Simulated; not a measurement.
# RbB6H6, one structure, two calculations

Cell: a COD entry, ions relaxed with PBE at fixed cell.

Space group Fm-3 (No. 202); a = 10.8500 Å.

| site | Wyckoff | site symmetry | x | y | z |
| --- | --- | --- | --- | --- | --- |
| Rb | 8c | 23. | 0.2500 | 0.7500 | 0.2500 |
| B | 48h | m.. | 0.5000 | 0.4184 | 0.1327 |
| H | 48h | m.. | 0.5000 | 0.3612 | 0.2277 |

One atom of each set is listed; the run and its k-mesh use a cell of 26 atoms with edges of 7.67, 7.67, 7.67 Å.

First run. Computed with an electronic-structure code: DFT, PBE, plane waves and PAW, scalar-relativistic, 420 eV cutoff, Γ-centred 5×5×5 k-points, Fermi–Dirac smearing 0.05 eV.

| site | V_zz (10²¹ V/m²) | η |
| --- | --- | --- |
| B | -0.72 | 0.07 |
| H | 1.92 | 0.05 |

Second run. The same atoms and settings, except that the functional is r2SCAN and the cutoff is 500 eV.

Task: Given the first result, estimate the second.

Result: 

| site | V_zz | η | change of V_zz |
| --- | --- | --- | --- |
| B | -0.70 | 0.06 | +0.02 |
| H | 1.91 | 0.05 | -0.01 |

No V_zz moves by more than 0.02. In per cent, |V_zz| changes by -2 on B, -1 on H (all sites that start above 0.5). Sites without a gradient aren't listed.

Of two timed runs behind this (inputs of 26 atoms), the shorter needed 34 s of wall time and the longer 43 s, on one thread of Arm Neoverse V2. Launch command: `dft run input.yaml --threads 1 --pin off --max-ram 2560MiB --backend cpu --events-out ev --progress --plain --runs-dir out`. The hosts were shared, so the times are rough. The program was a development build.
